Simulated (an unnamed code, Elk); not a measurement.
# Zr by two all-electron programs

```
Zr
1.0
    -1.79085    1.79085    1.79085
     1.79085   -1.79085    1.79085
     1.79085    1.79085   -1.79085
Zr
1
Cartesian
  0.0000 0.0000 0.0000
```

Structure from Materials Project entry mp-41 (possibly hypothetical), not relaxed further.

All numbers are computed: DFT, PBE, all-electron LAPW, scalar-relativistic (unnamed code); DFT, PBE, all-electron APW+lo, Dirac cores, scalar-relativistic bands (Elk 11.2.3 with local patches).

For LAPW: a Γ-centred 13×13×13 k mesh, Fermi–Dirac smearing of 0.05 eV, basis error target 0.25 meV/atom, no spin polarisation. Elk uses a Γ-centred 13×13×13 k mesh, Fermi–Dirac smearing of 0.0544 eV, R·Kmax = 8 on the mean sphere radius, lmax = 10.

Levels are in eV from the Fermi level of each run, named by the unnamed code's filling and matched by band index.

```tsv
quantity	unnamed code	Elk	difference
third level below zero at P (0.250, 0.250, 0.250)	-0.542	-0.544	-0.002
lowest empty level at P (0.250, 0.250, 0.250)	4.424	4.449	+0.025
highest filled level at Γ (0.000, 0.000, 0.000)	-5.394	-5.398	-0.004
lowest empty level at Γ (0.000, 0.000, 0.000)	1.118	1.120	+0.002
highest filled level at H (0.500, -0.500, 0.500)	-2.598	-2.596	+0.002
lowest empty level at H (0.500, -0.500, 0.500)	5.708	5.766	+0.058
```

(1) How closely do the listed levels (all under 8 eV) agree, and where least?

## Answers

(1) On average within 16 meV; the largest difference is 58 meV, for the lowest empty level at H (0.500, -0.500, 0.500). Mesh, smearing or basis can differ between the runs, so the differences give a measure of numerical error and don't rank the programs.

Wall times: unnamed code, 8.7 s on one thread of Arm Neoverse V1. The hosts were shared with other jobs. The unnamed code was a development build.
